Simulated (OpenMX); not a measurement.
# Be (Im-3m) in OpenMX: further runs, part 2 of 2

OpenMX 3.8.5. Earlier steps stand in the parts before.

**6. Single point, PBE (strain yz of -0.01 (engineering), atoms clamped)**

Input file Be.dat:

```
System.CurrrentDirectory             ./
System.Name                          Be
DATA.PATH                            ./DFT_DATA13
level.of.stdout                      1
level.of.fileout                     0
Species.Number                       1
<Definition.of.Atomic.Species
  Be  Be7.0-s2p1             Be_PBE13
Definition.of.Atomic.Species>

Atoms.Number                         1
Atoms.SpeciesAndCoordinates.Unit     FRAC
<Atoms.SpeciesAndCoordinates
    1  Be    0.0000000000    0.0000000000    0.0000000000   1.000  1.000
Atoms.SpeciesAndCoordinates>

Atoms.UnitVectors.Unit               Ang
<Atoms.UnitVectors
    -1.2531209513    1.2468553465    1.2468553465
     1.2531209513   -1.2593865561    1.2593865561
     1.2531209513    1.2593865561   -1.2593865561
Atoms.UnitVectors>

scf.XcType                           GGA-PBE
scf.SpinPolarization                 off
scf.ElectronicTemperature            580.226
scf.energycutoff                     300.0
scf.maxIter                          100
scf.EigenvalueSolver                 band
scf.Kgrid                            15 15 15
scf.Mixing.Type                      rmm-diisk
scf.Init.Mixing.Weight               0.05
scf.Min.Mixing.Weight                0.001
scf.Max.Mixing.Weight                0.3
scf.Mixing.History                   25
scf.Mixing.StartPulay                8
scf.criterion                        1.0e-8
scf.stress.tensor                    on
MD.Type                              nomd
scf.Ngrid                            18 18 18
```

Potentials or basis: OpenMX 2013 PBE set, Be7.0-s2p1, fixed grid of 18 × 18 × 18 points.

Started as:

```sh
openmx Be.dat -nt 1 > Be.std
```

Be.out:

```text
Required cutoff energy (Ryd) for 3D-grids = 286.0870
      Used cutoff energy (Ryd) for 3D-grids = 287.9950, 285.1329, 285.1329
  Num. of grids of a-, b-, and c-axes = 18, 18, 18

  Num.Grid1.    18
  Num.Grid2.    18
  Num.Grid3.    18

  Cell_Volume =     53.115908559434 (Bohr^3)
  GridVol     =      0.009107666077 (Bohr^3)
  Cell vectors (bohr) of the grid cell (gtv)
    gtv_a = -0.131558623806,  0.130900830682,  0.130900830682
    gtv_b =  0.131558623806, -0.132216416929,  0.132216416929
    gtv_c =  0.131558623806,  0.132216416929, -0.132216416929
    |gtv_a| =  0.227107301609
    |gtv_b| =  0.228626405537
    |gtv_c| =  0.228626405537

***********************************************************

***********************************************************
                  SCF history at MD= 1
***********************************************************

   SCF=   1  NormRD=  1.000000000000  Uele= -0.931892786911
   SCF=   2  NormRD=  0.052780114740  Uele= -0.931892465379
   SCF=   3  NormRD=  0.050162255755  Uele= -0.931892133407
   SCF=   4  NormRD=  0.035276954085  Uele= -0.931889416863
   SCF=   5  NormRD=  0.024809678183  Uele= -0.931886557573
   SCF=   6  NormRD=  0.017448202887  Uele= -0.931882957374
   SCF=   7  NormRD=  0.012270784454  Uele= -0.931878766890
   SCF=   8  NormRD=  0.008629494776  Uele= -0.931874573516
   SCF=   9  NormRD=  0.000026496968  Uele= -0.931858672593
   SCF=  10  NormRD=  0.000001844785  Uele= -0.931858483135
   SCF=  11  NormRD=  0.000000460445  Uele= -0.931858479709

***********************************************************
        Total energy (Hartree) at MD = 1
***********************************************************

  Uele.         -0.931858479709

  Ukin.          0.834380290936
  UH0.         -43.468287725507
  UH1.           0.000049366000
  Una.          -0.983064878879
  Unl.          -0.002922314133
  Uxc0.         -0.319224452757
  Uxc1.         -0.319224452757
  Ucore.        43.093654849517
  Uhub.          0.000000000000
  Ucs.           0.000000000000
  Uzs.           0.000000000000
  Uzo.           0.000000000000
  Uef.           0.000000000000
  UvdW           0.000000000000
  Utot.         -1.164639317580

  Note:
[... 19 lines left out ...]
  (see also PRB 72, 045121(2005) for the energy contributions)

  Chemical potential (Hartree)      -0.241767794472

***********************************************************
           Eigenvalues (Hartree) of SCF KS-eq.
***********************************************************

   Chemical Potential (Hatree) =  -0.24176779447160
   Number of States            =   2.00000000000006
   Eigenvalues
              Up-spin           Down-spin

   kloop=0
   k1=  -0.46667 k2=  -0.46667 k3=  -0.46666

    1   -0.11952928500415  -0.11952928500415
    2   -0.11568781703148  -0.11568781703148
    3   -0.07565533892003  -0.07565533892003
    4    0.43873660559831   0.43873660559831
    5    3.17015681178645   3.17015681178645

   kloop=1
   k1=  -0.46667 k2=  -0.46667 k3=  -0.40000

    1   -0.20442878717191  -0.20442878717191
    2   -0.13771816285117  -0.13771816285117
    3   -0.05383533589183  -0.05383533589183
    4    0.43914822279556   0.43914822279556
    5    2.91737467925767   2.91737467925767

   [... 1685 further k-points ...]

   kloop=1687
   k1=   0.00000 k2=  -0.00000 k3=   0.00000

    1   -0.70063203634794  -0.70063203634794
    2    0.48656548197645   0.48656548197645
    3    0.49141915966814   0.49141915966814
    4    0.49611220425252   0.49611220425252
    5    2.27120214586595   2.27120214586595

***********************************************************
                   Mulliken populations
***********************************************************

  Total spin moment (muB)   0.000000000

                    Up spin      Down spin     Sum           Diff
      1   Be      1.000000000  1.000000000   2.000000000   0.000000000

 Sum of MulP: up   =     1.00000 down          =     1.00000
              total=     2.00000 ideal(neutral)=     2.00000

  Decomposed Mulliken populations

    1   Be          Up spin      Down spin     Sum           Diff
            multiple
  s           0    0.172907858  0.172907858   0.345815717   0.000000000
   sum over m      0.172907858  0.172907858   0.345815717   0.000000000
  s           1    0.010032071  0.010032071   0.020064143   0.000000000
   sum over m      0.010032071  0.010032071   0.020064143   0.000000000
   sum over m+mul  0.182939930  0.182939930   0.365879860   0.000000000
  px          0    0.272386345  0.272386345   0.544772690   0.000000000
  py          0    0.272336791  0.272336791   0.544673581   0.000000000
  pz          0    0.272336934  0.272336934   0.544673869   0.000000000
   sum over m      0.817060070  0.817060070   1.634120140   0.000000000
   sum over m+mul  0.817060070  0.817060070   1.634120140   0.000000000

***********************************************************
       xyz-coordinates (Ang) and forces (Hartree/Bohr)
***********************************************************

<coordinates.forces
  1
    1    Be     0.00000   0.00000   0.00000  -0.000000000000 -0.000000000000  0.000000000000
coordinates.forces>

***********************************************************
       Fractional coordinates of the final structure
***********************************************************

     1     Be     0.00000000000000   0.00000000000000   0.00000000000000
```

It took 18 s on 1 thread of AMD EPYC 7B13 (Zen 3), shared host; peak memory 0.19 GiB.

Results:

```yaml
Free_energy: -31.6923 eV
Pressure: -0.3 GPa
Band_gap_on_the_k_mesh: none (metal or under the smearing width)
```

Caveat: the basis of atomic orbitals isn't converged, which shifts pressures, moduli and gaps.

**7. Overview**

```tsv
potentials or basis	cell	gap on the mesh (eV)	pressure (GPa)
OpenMX 2013 PBE set, Be7.0-s2p1, grid cutoff 300 Ry	as given	none	-0.3
OpenMX 2013 PBE set, Be7.0-s2p1, fixed grid of 18 × 18 × 18 points	strain xx of 0.01 (engineering), atoms clamped	none	-1.6
OpenMX 2013 PBE set, Be7.0-s2p1, fixed grid of 18 × 18 × 18 points	strain xx of -0.01 (engineering), atoms clamped	none	1.1
OpenMX 2013 PBE set, Be7.0-s2p1, fixed grid of 18 × 18 × 18 points	strain yz of 0.01 (engineering), atoms clamped	none	-0.3
OpenMX 2013 PBE set, Be7.0-s2p1, fixed grid of 18 × 18 × 18 points	strain yz of -0.01 (engineering), atoms clamped	none	-0.3
```

Alike in all rows: task single point; level PBE; no spin polarisation; k mesh 15 × 15 × 15; smearing fermi-dirac 0.05 eV.

Caveats: the basis of atomic orbitals isn't converged, which shifts pressures, moduli and gaps.

Absolute energies hang on the potentials; compare differences alone.
